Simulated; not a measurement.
## CaTl$_{3}$: do energies and stresses tell the same story?

Theory: DFT PBE, scalar-relativistic, plane waves, PAW.

Settings: cutoff 420 eV, Γ-centred mesh 10×10×10 on the computed 4-atom cell, Gaussian smearing of 0.10 eV; no spin polarisation.

Relaxed cell: Pm-3m, a = 4.888 Å, b = 4.888 Å, c = 4.888 Å, α = 90.00°, β = 90.00°, γ = 90.00°, 4 atoms in the primitive cell. Whether it is the stable form of this composition wasn't checked.

Energies at zero smearing and pressures from the stress tensor, at volumes with shape and atoms relaxed:
| V (Å³/atom) | E − E(first) (meV/atom) | P (GPa) |
| --- | --- | --- |
| 25.699 | 0.00 | 5.46 |
| 26.575 | -24.75 | 3.70 |
| 27.451 | -40.71 | 2.24 |
| 28.327 | -49.39 | 1.02 |
| 29.203 | -52.01 | 0.02 |
| 30.079 | -49.66 | -0.82 |
| 30.955 | -43.18 | -1.51 |
| 32.123 | -29.30 | -2.26 |

Question: Check P = −dE/dV between neighbouring volumes, and get the bulk modulus from the pressures alone.

Answer: With 1 eV/Å³ = 160.2 GPa:
| middle V (Å³/atom) | −ΔE/ΔV (GPa) | mean P (GPa) |
| --- | --- | --- |
| 26.137 | 4.527 | 4.576 |
| 27.013 | 2.919 | 2.966 |
| 27.889 | 1.586 | 1.629 |
| 28.765 | 0.480 | 0.519 |
| 29.641 | -0.431 | -0.402 |
| 30.517 | -1.184 | -1.165 |
| 31.539 | -1.905 | -1.886 |

The two differ by 0.05 GPa at most. The mean of two end pressures misses the average over a step by about ΔV² P″/12, up to 0.03 GPa here; with that taken off 0.02 GPa remains. Around V = 29.203 Å³/atom, the two neighbours give B = −V ΔP/ΔV = 29.203 × 1.84 / 1.752 = 30.7 GPa, against B0 = 30.4 GPa from the Birch–Murnaghan fit of the energies.

Spin–orbit coupling is left out, which can shift energies with elements as heavy as these.

Cost: 9 runs of about 3.3 core-minutes in all, on Arm Neoverse V1 (shared hosts).